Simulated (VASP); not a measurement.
A run of VASP 6.6.1 is set up as follows.

File INCAR:

```
ALGO     = Fast           # electronic algorithm
EDIFF    = 1E-6           # SCF threshold, eV
ENCUT    = 520            # plane-wave cutoff, eV
GGA      = PE             # functional
ISIF     = 2              # what is computed and relaxed
ISMEAR   = 0              # smearing method
LASPH    = T              # aspherical terms in the spheres
LCHARG   = F              # write CHGCAR
LREAL    = F              # projectors in reciprocal space
LWAVE    = F              # write WAVECAR
NBANDS   = 33             # bands
NELM     = 100            # most SCF steps
PREC     = Accurate       # precision mode
SIGMA    = 0.05           # smearing width, eV
```

Contents of KPOINTS:

```
k-points
0
Gamma
  8 8 8
```

POSCAR

```
Ca3SnO
1.0
    4.8439142671      0.0000000000      0.0000000000
    0.0000000000      4.8439142671      0.0000000000
    0.0000000000      0.0000000000      4.8439142671
Ca Sn O
3 1 1
Direct
    0.0000000000      0.5000000000      0.5000000000
    0.5000000000      0.0000000000      0.5000000000
    0.5000000000      0.5000000000      0.0000000000
    0.0000000000      0.0000000000      0.0000000000
    0.5000000000      0.5000000000      0.5000000000
```

Potentials or basis: VASP PAW PBE potentials, release 64 (Ca_sv, Sn_d, O).

The run is started by

```sh
$ cat potpaw_PBE.64/Ca_sv/POTCAR potpaw_PBE.64/Sn_d/POTCAR potpaw_PBE.64/O/POTCAR > POTCAR
$ mpirun -np 1 vasp_std > vasp.out
```

(1) What does it give for the pressure?

(2) What does it give for the band gap on the k mesh?

Results:

(1) 0.2 GPa.

(2) none (metal or under the smearing width).

Run time: the PBE single point behind this (5 atoms in its input) needed 2.5 min of wall time on one MPI rank of Intel Xeon Platinum 8488C (Sapphire Rapids). The host was shared, so the time is rough.
